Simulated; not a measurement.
Si: energy above lowest point and pressure against volume scale

Results calculated with an electronic-structure code, not measured. Free energy against uniform scaling of the volume at fixed shape and fractions; periodic cell, basis, potentials, k mesh and filling as listed.

The cell before it is scaled or strained (space group I4/mmm, No. 139):
```
Si
1.0
     -1.6269     1.6269     1.3203
      1.6269    -1.6269     1.3203
      1.6269     1.6269    -1.3203
Si
1
Direct
  0.00000 0.00000 0.00000
```

Settings of every row: functional PBE; dispersion none; potentials PAW; wave cutoff 500 eV; density cutoff 2000 eV; k mesh 14x14x14; k shift 0x0x0; occupations fermi dirac; smearing width 0.1 eV; spin none.

Limits: coarse k mesh, up to 40 meV an atom off; the cell comes from a prototype or a list of computed structures and needn't be the stable phase.

| row | volume scale | V (Å³/atom) | energy above lowest point (meV/atom) | pressure (GPa) |
| --- | --- | --- | --- | --- |
| 1 | 0.92 | 12.86 | 62.9 | 14.06 |
| 2 | 0.9467 | 13.233 | 35.1 | 9.95 |
| 3 | 0.9733 | 13.605 | 16.2 | 6.42 |
| 4 | 1 | 13.978 | ? | ? |
| 5 | 1.0267 | 14.352 | 0 | 0.85 |
| 6 | 1.0533 | 14.723 | 0.6 | -1.32 |
| 7 | 1.08 | 15.097 | 5.9 | -3.21 |

Question: what energy above lowest point and pressure should row 4 give?

Worked fit of energy above lowest point. Take u = (V_r/V)^(2/3) − 1 with V_r = 13.979 Å³ an atom, which is twice the finite (Eulerian) strain; such expansions in the strain, on which the Birch-Murnaghan equation of state is built, carry the rest volume and the bulk modulus. The shown rows have u = 0.0572, 0.03724, 0.01824, -0.0174, -0.03398, -0.05. Least squares give energy above lowest point = 4.86 + 445.3 × u + 9618 × u² + 5924 × u³ meV/atom; a parabola predicts inner rows, each left out in turn, worse (root mean square 0.32 against 0.026 meV/atom). All shown rows lie on it to the printed digit. Its lowest point lies at u = -0.0237, or V = 14.49 Å³ an atom, and the curvature there gives the bulk modulus at fixed shape and fractions, B = (4/9)(1 + u)² E″(u)/V = 86.2 GPa. Letting shape and atoms relax would as a rule lower it, by much in layered, chain or molecular crystals. The withheld row has u = 5e-05, so the fit gives 4.86 + 445.3 × (5e-05) + 9618 × (5e-05)² + 5924 × (5e-05)³ = 4.9 meV/atom.

The calculation gave 4.9 meV/atom. The fit meets it to the printed digit.

Worked fit of pressure. Take u = (V_r/V)^(2/3) − 1 with V_r = 13.979 Å³ an atom, which is twice the finite (Eulerian) strain; such expansions in the strain, on which the Birch-Murnaghan equation of state is built, carry the rest volume and the bulk modulus. The shown rows have u = 0.0572, 0.03724, 0.01824, -0.0174, -0.03398, -0.05. Least squares give pressure = 3.417 + 155.85 × u + 496.2 × u² + 576 × u³ GPa; a parabola predicts inner rows, each left out in turn, worse (root mean square 0.034 against 0.017 GPa). The rows lie off it by 0.00, 0.01, -0.01, 0.00, 0.01, 0.00. The pressure vanishes at u = -0.0237, or V = 14.49 Å³ an atom, and there the bulk modulus at fixed shape and fractions is B = −V dP/dV = (2/3)(1 + u) dP/du = 86.8 GPa. Letting shape and atoms relax would as a rule lower it, by much in layered, chain or molecular crystals. The withheld row has u = 5e-05, so the fit gives 3.417 + 155.85 × (5e-05) + 496.2 × (5e-05)² + 576 × (5e-05)³ = 3.42 GPa.

The calculation gave 3.4 GPa. The fit lies 0.02 GPa (0.12 % of the column's range) above it; its largest miss of a shown row is 0.01 GPa.

Cost: 7 timed runs behind this took 1.8 to 1.9 s of wall time each (median 1.8 s), on one thread of Arm Neoverse V1. The hosts were shared, and the program was a development build.
